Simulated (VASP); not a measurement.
# Ho (Fm-3m) in VASP: equation of state

How stiff is Ho in PBE, and what volume does it want? The cell is scaled to several volumes.

Program: VASP 6.6.1. These are calculated values, not measurements. Logs are shortened: lines on timing, memory, paths and dates and some standing lists are left out, and cuts for length are marked.

### Step 1. Starting point

The structure is cubic, space group Fm-3m (No. 225). Conventional cell: a = 4.988 Å, b = 4.988 Å, c = 4.988 Å, α = 90.00°, β = 90.00°, γ = 90.00°. Around Ho (site symmetry m-3m) lie 12 Ho at 3.53 Å.

This isn't the form of Ho at room conditions, which is hcp.

### Step 2. Equation of state, PBE, collinear spin, ferromagnetic start, 29.17 Å³/atom (volume scaled by 0.94)

The input, INCAR:

```
  PREC = Accurate
  ENCUT = 520
  EDIFF = 1E-7
  ISMEAR = -1
  SIGMA = 0.05
  LREAL = False
  LASPH = True
  NELM = 100
  ALGO = Normal
  ISIF = 2
  LWAVE = False
  LCHARG = False
  ISPIN = 2
  MAGMOM = 4
  LORBIT = 11
  LMAXMIX = 6
  GGA = PE
  NBANDS = 20
```

The input, KPOINTS:

```
Automatic mesh
0
Gamma
  9 9 9
```

The input, POSCAR:

```
Ho
1.0
    0.0000000000      2.4433280919      2.4433280919
    2.4433280919      0.0000000000      2.4433280919
    2.4433280919      2.4433280919      0.0000000000
Ho
1
Direct
    0.0000000000      0.0000000000      0.0000000000
```

Potentials or basis: VASP PAW PBE potentials, release 64 (Ho).

Launch:

```sh
$ cat potpaw_PBE.64/Ho/POTCAR > POTCAR
$ mpirun -np 1 vasp_std > vasp.out
```

OUTCAR:

```text
PREC = Accurate
   ENCUT = 520
   EDIFF = 1E-7
   ISMEAR = -1
   LREAL = False
   LASPH = True
   NELM = 100
   ISIF = 2
   ISPIN = 2
   LORBIT = 11
   GGA = PE

 Found     35 irreducible k-points:

 Following reciprocal coordinates:
            Coordinates               Weight
  0.000000  0.000000  0.000000      1.000000
  0.111111  0.000000  0.000000      8.000000
  0.222222  0.000000  0.000000      8.000000
  0.333333  0.000000  0.000000      8.000000
  0.444444  0.000000  0.000000      8.000000
  0.111111  0.111111  0.000000      6.000000
   k-points           NKPTS =     35   k-points in BZ     NKDIM =     35   number of bands    NBANDS=     20
   number of dos      NEDOS =    301   number of ions     NIONS =      1
   total plane-waves  NPLWV =  21952
   dimension x,y,z NGX =    28 NGY =   28 NGZ =   28
   dimension x,y,z NGXF=    56 NGYF=   56 NGZF=   56
   ions per type =               1
   NGX,Y,Z   is equivalent  to a cutoff of  13.47, 13.47, 13.47 a.u.
   NGXF,Y,Z  is equivalent  to a cutoff of  26.94, 26.94, 26.94 a.u.
 SYSTEM =  unknown system
   PREC   = accura    normal or accurate (medium, high low for compatibility)
   ISTART =      0    job   : 0-new  1-cont  2-samecut
   ICHARG =      2    charge: 1-file 2-atom 10-const
   ISPIN  =      2    spin polarized calculation?
   LNONCOLLINEAR =      F non collinear calculations
   LSORBIT =      F    spin-orbit coupling
   LASPH  =      T    aspherical Exc in radial PAW
   ENCUT  =  520.0 eV  38.22 Ry    6.18 a.u.   6.42  6.42  6.42*2*pi/ulx,y,z
   NELM   =    100;   NELMIN=  2; NELMDL= -5     # of ELM steps
   EDIFF  = 0.1E-06   stopping-criterion for ELM
   LREAL  =      F    real-space projection
   EDIFFG = 0.1E-05   stopping-criterion for IOM
   NSW    =      0    number of steps for IOM
   IBRION =     -1    ionic relax: 0-MD 1-quasi-New 2-CG
   NFREE  =      0    steps in history (QN), initial steepest desc. (CG)
   ISIF   =      2    stress and relaxation
   ISYM   =      2    0-nonsym 1-usesym 2-fastsym
   POTIM  = 0.5000    time-step for ionic-motion
   TEBEG  =    0.0;   TEEND  =   0.0 temperature during run
   PSTRESS=    0.0 pullay stress
   NELECT =      21.0000    total number of electrons
   NUPDOWN=      -1.0000    fix difference up-down
   EMIN   =  10.00;   EMAX   =-10.00  energy-range for DOS
   EFERMI =   0.00;   METHOD = LEGACY
   ISMEAR =    -1;   SIGMA  =   0.05  broadening in eV -4-tet -1-fermi 0-gaus
   EFERMI_NEDOS =   21; number of points for ismear=-14 and -15
   IALGO  =     38    algorithm
   IMIX   =      4    mixing-type and parameters
     AMIX     =   0.40;   BMIX     =  1.00
     AMIX_MAG =   1.60;   BMIX_MAG =  1.00
  volume/ion in A,a.u.               =      29.17       196.87
  Fermi-wavevector in a.u.,A,eV,Ry     =   1.467201  2.772607 29.288954  2.152677
  Thomas-Fermi vector in A             =   2.582847
   LORBIT       =     11    0 simple, 1 ext, 2 COOP (PROOUT), +10 PAW based schemes
   GGA     = PE    functional components
   LHFCALC =     F    Hartree Fock is set to
   AEXX    =    0.0000 exact exchange contribution
   IVDW    =     0    specifies the selected vdW correction
   LEPSILON=     F    determine dielectric tensor
   LRPA    =     F    only Hartree local field effects (RPA)
 spin polarized calculation
  energy-cutoff  :      520.00
  volume of cell :       29.17
 maximum number of plane-waves:       801
 NGX is ok and might be reduce to    28
   NGX = 13   NGY = 13   NGZ = 13

 number of electron      20.9999995 magnetization       3.6437252

 Free energy of the ion-electron system (eV)
  ---------------------------------------------------
  ext. energy  EPLUGINS =         0.00000000
  ---------------------------------------------------
  free energy    TOTEN  =        -6.45498867 eV

  energy without entropy =       -6.40988034  energy(sigma->0) =       -6.43243451

 E-fermi :   2.8565     XC(G=0): -10.4459

 val. band max:        2.8559022298   @ k =  -0.3333   0.4444   0.1111
 cond. band min:       2.8799871306   @ k =  -0.3333   0.3333   0.0000
 fundamental gap:      0.0240849007
 Fermi energy:         2.8564517417

 spin component 1

 k-point     1 :       0.0000    0.0000    0.0000
  band No.  band energies     occupation
      1     -45.1945      1.00000
      2     -19.7940      1.00000
      3     -19.7940      1.00000
      4     -19.7940      1.00000
      5      -2.4632      1.00000
      6      -0.0511      1.00000
[... 12 lines left out ...]
     19      16.6239      0.00000
     20      16.6239      0.00000

 k-point     2 :       0.1111    0.0000    0.0000
  band No.  band energies     occupation
      1     -45.1865      1.00000
      2     -19.8989      1.00000
      3     -19.8070      1.00000
      4     -19.8070      1.00000
      5      -2.0956      1.00000
      6      -0.0705      1.00000
[... 12 lines left out ...]
     19      15.2428      0.00000
     20      17.3743      0.00000

 k-point     3 :       0.2222    0.0000    0.0000
  band No.  band energies     occupation
      1     -45.1663      1.00000
      2     -20.1547      1.00000
      3     -19.8395      1.00000
      4     -19.8395      1.00000
      5      -1.1327      1.00000
      6      -0.1145      1.00000
[... 12 lines left out ...]
     19      15.9747      0.00000
     20      19.2938      0.00000

 k-point     4 :       0.3333    0.0000    0.0000
  band No.  band energies     occupation
      1     -45.1431      1.00000
      2     -20.4308      1.00000
      3     -19.8759      1.00000
      4     -19.8759      1.00000
      5      -0.1572      1.00000
      6      -0.1571      1.00000
[... 12 lines left out ...]
     19      15.4735      0.00000
     20      19.4121      0.00000

 k-point     5 :       0.4444    0.0000    0.0000
  band No.  band energies     occupation
      1     -45.1278      1.00000
      2     -20.6037      1.00000
      3     -19.8996      1.00000
      4     -19.8996      1.00000
      5      -0.1816      1.00000
      6      -0.1815      1.00000
[... 12 lines left out ...]
     19      13.2016      0.00000
     20      17.3465      0.00000

 k-point     6 :       0.1111    0.1111    0.0000
  band No.  band energies     occupation
      1     -45.1839      1.00000
      2     -19.8968      1.00000
      3     -19.8296      1.00000
      4     -19.8296      1.00000
      5      -1.9730      1.00000
      6      -0.0682      1.00000
[... 12 lines left out ...]
     19      15.8110      0.00000
     20      16.9677      0.00000

 [... further k-points ...]

 spin component 2

 k-point     1 :       0.0000    0.0000    0.0000
  band No.  band energies     occupation
      1     -43.6122      1.00000
      2     -18.6275      1.00000
      3     -18.6274      1.00000
      4     -18.6274      1.00000
      5      -2.1790      1.00000
      6       2.0512      1.00000
[... 12 lines left out ...]
     19      16.8147      0.00000
     20      16.8148      0.00000

 k-point     2 :       0.1111    0.0000    0.0000
  band No.  band energies     occupation
      1     -43.6032      1.00000
      2     -18.7442      1.00000
      3     -18.6415      1.00000
      4     -18.6414      1.00000
      5      -1.8017      1.00000
      6       2.0537      1.00000
[... 12 lines left out ...]
     19      15.4207      0.00000
     20      17.5859      0.00000

 k-point     3 :       0.2222    0.0000    0.0000
  band No.  band energies     occupation
      1     -43.5804      1.00000
      2     -19.0278      1.00000
      3     -18.6765      1.00000
      4     -18.6765      1.00000
      5      -0.8173      1.00000
      6       2.0755      1.00000
[... 12 lines left out ...]
     19      16.3738      0.00000
     20      19.5535      0.00000

 k-point     4 :       0.3333    0.0000    0.0000
  band No.  band energies     occupation
      1     -43.5543      1.00000
      2     -19.3320      1.00000
      3     -18.7159      1.00000
      4     -18.7158      1.00000
      5       0.2996      1.00000
      6       2.1508      1.00000
[... 12 lines left out ...]
     19      16.0370      0.00000
     20      19.9716      0.00000

 k-point     5 :       0.4444    0.0000    0.0000
  band No.  band energies     occupation
      1     -43.5372      1.00000
      2     -19.5216      1.00000
      3     -18.7414      1.00000
      4     -18.7413      1.00000
      5       0.9010      1.00000
      6       2.2241      1.00000
[... 12 lines left out ...]
     19      13.6534      0.00000
     20      17.8985      0.00000

 k-point     6 :       0.1111    0.1111    0.0000
  band No.  band energies     occupation
      1     -43.6002      1.00000
      2     -18.7420      1.00000
      3     -18.6664      1.00000
      4     -18.6664      1.00000
      5      -1.6763      1.00000
      6       2.0534      1.00000
[... 12 lines left out ...]
     19      15.9881      0.00000
     20      17.1752      0.00000

 [... further k-points ...]

------------------------ aborting loop because EDIFF is reached ----------------------------------------

 total charge

# of ion       s       p       d       f       tot
--------------------------------------------------
    1        2.131   5.703   0.463  10.309  18.606

 magnetization (x)

# of ion       s       p       d       f       tot
--------------------------------------------------
    1        0.006  -0.021   0.064   3.455   3.504

  FORCE on cell =-STRESS in cart. coord.  units (eV):
  Direction    XX          YY          ZZ          XY          YZ          ZX
  --------------------------------------------------------------------------------------
  -------------------------------------------------------------------------------------
  Total        0.8964559      0.8964559      0.8964559      0.0000000     -0.0000000      0.0000000
  in kB       49.2338908     49.2338908     49.2338908      0.0000000     -0.0000000      0.0000000
  external PRESSURE =      49.2338908 kB  Pullay stress =       0.0000000 kB

 VOLUME and BASIS-vectors are now :
 -----------------------------------------------------------------------------
  energy-cutoff  :      520.00
  volume of cell :       29.17
      direct lattice vectors                 reciprocal lattice vectors
     0.000000000  2.443328092  2.443328092    -0.204638911  0.204638911  0.204638911
     2.443328092  0.000000000  2.443328092     0.204638911 -0.204638911  0.204638911
     2.443328092  2.443328092  0.000000000     0.204638911  0.204638911 -0.204638911

  length of vectors
     3.455387725  3.455387725  3.455387725     0.354444991  0.354444991  0.354444991

 FORCES acting on ions
    electron-ion (+dipol)            ewald-force                    non-local-force                 convergence-correction
 -----------------------------------------------------------------------------------------------
   -.813E-13 -.133E-12 -.876E-13   -.110E-14 0.240E-14 -.847E-15   -.827E-24 -.827E-24 0.000E+00   -.332E-13 -.358E-12 -.127E-12
 -----------------------------------------------------------------------------------------------
   -.813E-13 -.133E-12 -.876E-13   -.110E-14 0.240E-14 -.847E-15   -.827E-24 -.827E-24 0.000E+00   -.332E-13 -.358E-12 -.127E-12

 POSITION                                       TOTAL-FORCE (eV/Angst)
 -----------------------------------------------------------------------------------
      0.00000      0.00000      0.00000         0.000000      0.000000      0.000000
 -----------------------------------------------------------------------------------
    total drift:                               -0.000000     -0.000000     -0.000000

--------------------------------------------------------------------------------------------------------

  FREE ENERGIE OF THE ION-ELECTRON SYSTEM (eV)
  ---------------------------------------------------
  free  energy   TOTEN  =        -6.4549886745 eV

  energy  without entropy=       -6.4098803408  energy(sigma->0) =       -6.43243451

--------------------------------------------------------------------------------------------------------

--------------------------------------------------------------------------------------------------------

 total charge

# of ion       s       p       d       f       tot
--------------------------------------------------
    1        2.131   5.703   0.463  10.309  18.606

 magnetization (x)

# of ion       s       p       d       f       tot
--------------------------------------------------
    1        0.006  -0.021   0.064   3.455   3.504

=======================================================================
```

Run time: 91 s. Hardware: 1 thread of Intel Xeon Platinum 8488C (Sapphire Rapids), shared host; peak memory 0.2 GiB.

What came out:

```
Free energy                                           : -6.4550 eV
Pressure                                              : 4.9 GPa
Band gap on the k mesh                                : none (metal or under the smearing width)
Net moment                                            : 3.64 μB per cell
Site moments                                          : Ho +3.50 μB
Valence electrons inside the program's atomic spheres : Ho 18.61
```

Caveat: the magnetic or orbital state may not be the lowest; spin-orbit coupling is left out, which moves the levels of the heavy elements.

### Step 3. Equation of state, PBE, collinear spin, ferromagnetic start, 29.79 Å³/atom (volume scaled by 0.96)

The input, INCAR:

```
ALGO = Normal
EDIFF = 1E-7
ENCUT = 520
GGA = PE
ISIF = 2
ISMEAR = -1
ISPIN = 2
LASPH = T
LCHARG = F
LMAXMIX = 6
LORBIT = 11
LREAL = F
LWAVE = F
MAGMOM = 4
NBANDS = 20
NELM = 100
PREC = Accurate
SIGMA = 0.05
```

The input, KPOINTS:

```
k-points
0
Gamma
  9 9 9
```

The input, POSCAR:

```
Ho
1.0
    0.0000000000      2.4605351947      2.4605351947
    2.4605351947      0.0000000000      2.4605351947
    2.4605351947      2.4605351947      0.0000000000
Ho
1
Direct
    0.0000000000      0.0000000000      0.0000000000
```

Potentials or basis: VASP PAW PBE potentials, release 64 (Ho).

Launch:

```sh
$ cat potpaw_PBE.64/Ho/POTCAR > POTCAR
$ mpirun -np 1 vasp_std > vasp.out
```

Wall time 1.8 min (1 thread of Intel Xeon Platinum 8488C (Sapphire Rapids), shared host); peak memory 0.2 GiB.

Results (log left out):

```yaml
Free_energy: -6.4729 eV
Pressure: 4.1 GPa
Band_gap_on_the_k_mesh: none (metal or under the smearing width)
Net_moment: 3.64 μB per cell
Site_moments: Ho +3.50 μB
Valence_electrons_inside_the_program's_atomic_spheres: Ho 18.60
```

Caveat: the magnetic or orbital state may not be the lowest; spin-orbit coupling is left out, which moves the levels of the heavy elements.

### Step 4. Equation of state, PBE, collinear spin, ferromagnetic start, 30.41 Å³/atom (volume scaled by 0.98)

The input, INCAR:

```
SYSTEM = Ho
ALGO = Normal ; EDIFF = 1E-7
ENCUT = 520 ; GGA = PE
ISIF = 2 ; ISMEAR = -1
ISPIN = 2 ; LASPH = .True.
LCHARG = .False. ; LMAXMIX = 6
LORBIT = 11 ; LREAL = .False.
LWAVE = .False. ; MAGMOM = 4
NBANDS = 20 ; NELM = 120
PREC = Accurate ; SIGMA = 0.05
```

The input, KPOINTS:

```
k-points
0
Gamma
  9 9 9
  0 0 0
```

The input, POSCAR:

```
Ho
1.0
    0.0000000000      2.4775049392      2.4775049392
    2.4775049392      0.0000000000      2.4775049392
    2.4775049392      2.4775049392      0.0000000000
Ho
1
Direct
    0.0000000000      0.0000000000      0.0000000000
```

Launch:

```sh
$ cat potpaw_PBE.64/Ho/POTCAR > POTCAR
$ mpirun -np 1 vasp_std > vasp.out
```

Wall time 1.9 min (1 thread of Intel Xeon Platinum 8488C (Sapphire Rapids), shared host); peak memory 0.2 GiB.

It converged, with:

```yaml
Free_energy: -6.4880 eV
Pressure: 3.4 GPa
Band_gap_on_the_k_mesh: none (metal or under the smearing width)
Net_moment: 3.64 μB per cell
Site_moments: Ho +3.49 μB
Valence_electrons_inside_the_program's_atomic_spheres: Ho 18.59
```

Caveat: the magnetic or orbital state may not be the lowest; spin-orbit coupling is left out, which moves the levels of the heavy elements.

### Step 5. Equation of state, PBE, collinear spin, ferromagnetic start, 31.66 Å³/atom (volume scaled by 1.02)

The input, INCAR:

```
PREC = Accurate ; ENCUT = 520
EDIFF = 1E-7 ; ISMEAR = -1
SIGMA = 0.05 ; LREAL = False
LASPH = True ; NELM = 100
ALGO = Normal ; ISIF = 2
LWAVE = False ; LCHARG = False
ISPIN = 2 ; MAGMOM = 4
LORBIT = 11 ; LMAXMIX = 6
GGA = PE ; NBANDS = 20
```

The input, KPOINTS:

```
regular mesh
0
Gamma
  9 9 9
```

The input, POSCAR:

```
Ho
1.0
    0.0000000000      2.5107640077      2.5107640077
    2.5107640077      0.0000000000      2.5107640077
    2.5107640077      2.5107640077      0.0000000000
Ho
1
Direct
    0.0000000000      0.0000000000      0.0000000000
```

Launch:

```sh
$ cat potpaw_PBE.64/Ho/POTCAR > POTCAR
$ mpirun -np 1 vasp_std > vasp.out
```

Run time: 76 s. Hardware: 1 thread of Intel Xeon Platinum 8488C (Sapphire Rapids), shared host; peak memory 0.2 GiB.

It converged, with:

| Quantity | Value |
| --- | --- |
| Free energy | -6.5103 eV |
| Pressure | 2.2 GPa |
| Band gap on the k mesh | none (metal or under the smearing width) |
| Net moment | 3.63 μB per cell |
| Site moments | Ho +3.48 μB |
| Valence electrons inside the program's atomic spheres | Ho 18.57 |

Caveat: the magnetic or orbital state may not be the lowest; spin-orbit coupling is left out, which moves the levels of the heavy elements.

### Step 6. Equation of state, PBE, collinear spin, ferromagnetic start, 32.28 Å³/atom (volume scaled by 1.04)

The input, INCAR:

```
PREC = Accurate ; ENCUT = 520
EDIFF = 1E-7 ; ISMEAR = -1
SIGMA = 0.05 ; LREAL = F
LASPH = T ; NELM = 120
ALGO = Normal ; ISIF = 2
LWAVE = F ; LCHARG = F
ISPIN = 2 ; MAGMOM = 4
LORBIT = 11 ; LMAXMIX = 6
GGA = PE ; NBANDS = 20
```

KPOINTS is that of step 5.

The input, POSCAR:

```
Ho
1.0
    0.0000000000      2.5270681269      2.5270681269
    2.5270681269      0.0000000000      2.5270681269
    2.5270681269      2.5270681269      0.0000000000
Ho
1
Direct
    0.0000000000      0.0000000000      0.0000000000
```

Potentials or basis: VASP PAW PBE potentials, release 64 (Ho).

Launch:

```sh
$ cat potpaw_PBE.64/Ho/POTCAR > POTCAR
$ mpirun -np 1 vasp_std > vasp.out
```

It took 60 s on 1 thread of Intel Xeon Platinum 8488C (Sapphire Rapids), shared host; peak memory 0.21 GiB.

The run converged. Its results:

| Property | Result |
| --- | --- |
| Free energy | -6.5179 eV |
| Pressure | 1.6 GPa |
| Band gap on the k mesh | none (metal or under the smearing width) |
| Net moment | 3.63 μB per cell |
| Site moments | Ho +3.48 μB |
| Valence electrons inside the program's atomic spheres | Ho 18.57 |

Caveat: the magnetic or orbital state may not be the lowest; spin-orbit coupling is left out, which moves the levels of the heavy elements.

### Step 7. Equation of state, PBE, collinear spin, ferromagnetic start, 32.90 Å³/atom (volume scaled by 1.06)

The input, INCAR:

```
PREC = Accurate
ENCUT = 520
EDIFF = 1E-7
ISMEAR = -1
SIGMA = 0.05
LREAL = F
LASPH = T
NELM = 100
ALGO = Normal
ISIF = 2
LWAVE = F
LCHARG = F
ISPIN = 2
MAGMOM = 4
LORBIT = 11
LMAXMIX = 6
GGA = PE
NBANDS = 20
```

KPOINTS is that of step 6.

The input, POSCAR:

```
Ho
1.0
    0.0000000000      2.5431645362      2.5431645362
    2.5431645362      0.0000000000      2.5431645362
    2.5431645362      2.5431645362      0.0000000000
Ho
1
Direct
    0.0000000000      0.0000000000      0.0000000000
```

Launch:

```sh
$ cat potpaw_PBE.64/Ho/POTCAR > POTCAR
$ mpirun -np 1 vasp_std > vasp.out
```

It took 85 s on 1 thread of Intel Xeon Platinum 8488C (Sapphire Rapids), shared host; peak memory 0.2 GiB.

The run converged. Its results:

```yaml
Free_energy: -6.5235 eV
Pressure: 1.1 GPa
Band_gap_on_the_k_mesh: none (metal or under the smearing width)
Net_moment: 3.63 μB per cell
Site_moments: Ho +3.47 μB
Valence_electrons_inside_the_program's_atomic_spheres: Ho 18.56
```

Caveat: the magnetic or orbital state may not be the lowest; spin-orbit coupling is left out, which moves the levels of the heavy elements.

### Step 8. Equation of state, PBE, collinear spin, ferromagnetic start

This step only gathers the single runs of the series.

What came out:

```yaml
Equilibrium_volume: "34.56 Å³/atom (rough: see the caveat)"
Bulk_modulus: 22 GPa (rough)
```

Energy against volume, from the lowest point:
```tsv
volume (Å³/atom)	energy (meV/atom)
29.173	68.54
29.793	50.60
30.414	35.55
31.035	23.19
31.655	13.26
32.276	5.59
32.897	0.00
```

Caveat: the magnetic or orbital state may not be the lowest; the minimum lies near or beyond the end of the volumes run; spin-orbit coupling is left out, which moves the levels of the heavy elements. The state reached can hang on the start; a lower one may exist.
